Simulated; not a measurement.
**One atom moved along a line in LiNbO3**

The calculation used an electronic-structure code, DFT r2SCAN, scalar-relativistic, plane waves, PAW. Settings: plane waves to 500 eV, k-mesh 6×6×6 (Γ-centred), Gaussian smearing 0.05 eV. No spin polarisation. Energies are free energies at this smearing, counted from the undisturbed cell; pressure is positive in compression.

The undisturbed cell (relaxed at this level; this form isn't the usual structure):

```yaml
crystal:
  lattice:
    - [2.60451, 1.50371, 4.73865]
    - [-2.60451, 1.50371, 4.73865]
    - [0.00000, -3.00742, 4.73865]
  atoms:
    - { symbol: Li, position: [0.35668, 0.35668, 0.35668] }
    - { symbol: Li, position: [0.64332, 0.64332, 0.64332] }
    - { symbol: Nb, position: [0.14378, 0.14378, 0.14378] }
    - { symbol: Nb, position: [0.85622, 0.85622, 0.85622] }
    - { symbol: O, position: [0.56169, 0.95604, 0.21559] }
    - { symbol: O, position: [0.21559, 0.56169, 0.95604] }
    - { symbol: O, position: [0.95604, 0.21559, 0.56169] }
    - { symbol: O, position: [0.43831, 0.04396, 0.78441] }
    - { symbol: O, position: [0.78441, 0.43831, 0.04396] }
    - { symbol: O, position: [0.04396, 0.78441, 0.43831] }
```

Atom 5 (O) is moved by x along the Cartesian unit vector (0.000, 1.000, 0.000); the cell and all other atoms stay fixed.

```
  x (Å)  ΔE (meV/cell)
-0.2000          263.1
-0.1200           99.7
 0.0000            0.0
 0.0800           49.9
 0.1600          210.7
```

Question: Predict the force along x on the moved atoms (eV/Å) at each point.

Answer:
```tsv
x (Å)	force along x on the moved atoms (eV/Å)
-0.2000	2.47
-0.1200	1.60
0.0000	0.00
0.0800	-1.28
0.1600	-2.77
```

Cost: 5 runs of about 7.2 core-minutes in all, on AMD EPYC 7R43 (Zen 3) (shared hosts).